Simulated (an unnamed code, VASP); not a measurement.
# TaC: VASP beside the unnamed code

```xyz
2
Lattice="0.0000 2.3381 2.3381 2.3381 0.0000 2.3381 2.3381 2.3381 0.0000" Properties=species:S:1:pos:R:3 pbc="T T T"
Ta    0.0000    0.0000    0.0000
C     2.3381    2.3381    2.3381
```

Alike in both runs: task single point; functional PBE; k mesh 16 × 16 × 16; occupations gaussian, width 0.1 eV; no spin polarisation.

|  | VASP | unnamed code |
| --- | --- | --- |
| version | VASP 6.6.1 | unnamed code |
| potentials or method | VASP PAW PBE potentials, release 64 (Ta_pv, C) | scalar-relativistic, plane waves, PAW |
| plane-wave cutoff (eV) | 520 | 420 |
| valence electrons in the cell | 15 | 17 |

The unnamed code gave:

| Property | Result |
| --- | --- |
| gap on the k mesh at the Fermi level (eV) | none |
| pressure (GPa) | -32.3 |

What did VASP give for the same quantities?

gap on the k mesh at the Fermi level (eV): none; pressure (GPa): -32.0.

A gap of «none» marks a metal or a gap that the smearing closes. The functional is the same, so the differences come from potentials, cutoffs and numerics. The two sets of potentials don't hold the same shells in valence.

Caveats: the cell as given lies far from equilibrium; so large a pressure means that the cell lies far from this level's equilibrium, or that cutoff or potentials fall short (VASP). Spin-orbit coupling is left out, which matters for the levels of Ta.

Cost of the runs:

|  | VASP | unnamed code |
| --- | --- | --- |
| wall time | not given | 9.9 s |
| run on | 1 core | 1 thread |
| processor | Intel Xeon Platinum 8488C (Sapphire Rapids) | not recorded |
| launch command | `mpirun -np 1 vasp_std > vasp.out` | `dft run input.yaml --threads 1 --pin off --max-ram 1331MiB --backend cpu --events-out ev --progress --plain --runs-dir out` |

Each run was timed once on a shared host, so it is rough. A time includes anything else that the run computed. The unnamed code was a development build.
